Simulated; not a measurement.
**Collinear states of TiBe2**

All numbers below come from an electronic-structure code, DFT PBE, scalar-relativistic, plane waves, PAW.

```
CELL_PARAMETERS angstrom
0.00000 3.21886 3.21886
3.21886 0.00000 3.21886
3.21886 3.21886 0.00000
ATOMIC_POSITIONS crystal
Ti 0.25000 0.25000 0.25000
Ti 0.00000 0.00000 0.00000
Be 0.62500 0.12500 0.62500
Be 0.62500 0.62500 0.12500
Be 0.12500 0.62500 0.62500
Be 0.62500 0.62500 0.62500
```

```json
{
 "plane-wave cutoff": "420 eV",
 "Γ-centred k-mesh": "10×10×10",
 "occupation rule": "Gaussian smearing, 0.1 eV",
 "list of starting moments (μB, in atom order)": "1 1 0 0 0 0",
 "check for lower electronic states after the SCF": "off"
}
```

Each order was relaxed in cell and atoms. Site moments are spin moments in atom-centred spheres that scale with the neighbour distance. The states are those that the runs reached from these starts; a lower one can exist. No antiferromagnetic start is among these.

Problem. Starts tried: no spin; ferromagnetic. Which state comes out lowest, and what are the moments?

Solution. The lowest state is ferromagnetic, reached from the start “ferromagnetic”, with site moments (μB) Ti +0.77 (×2).

```tsv
start	ends	energy above lowest (meV/atom)	site moments (μB)	gap on mesh (eV)	volume (Å³/atom)
no spin	non-magnetic	28.7	none over 0.05	metal	11.02
ferromagnetic	ferromagnetic	0.00	Ti +0.77 (×2)	metal	11.07
```

Cost: 2 runs of about 0.49 core-minutes in all, on Intel Xeon 6975P-C (Granite Rapids) (shared hosts).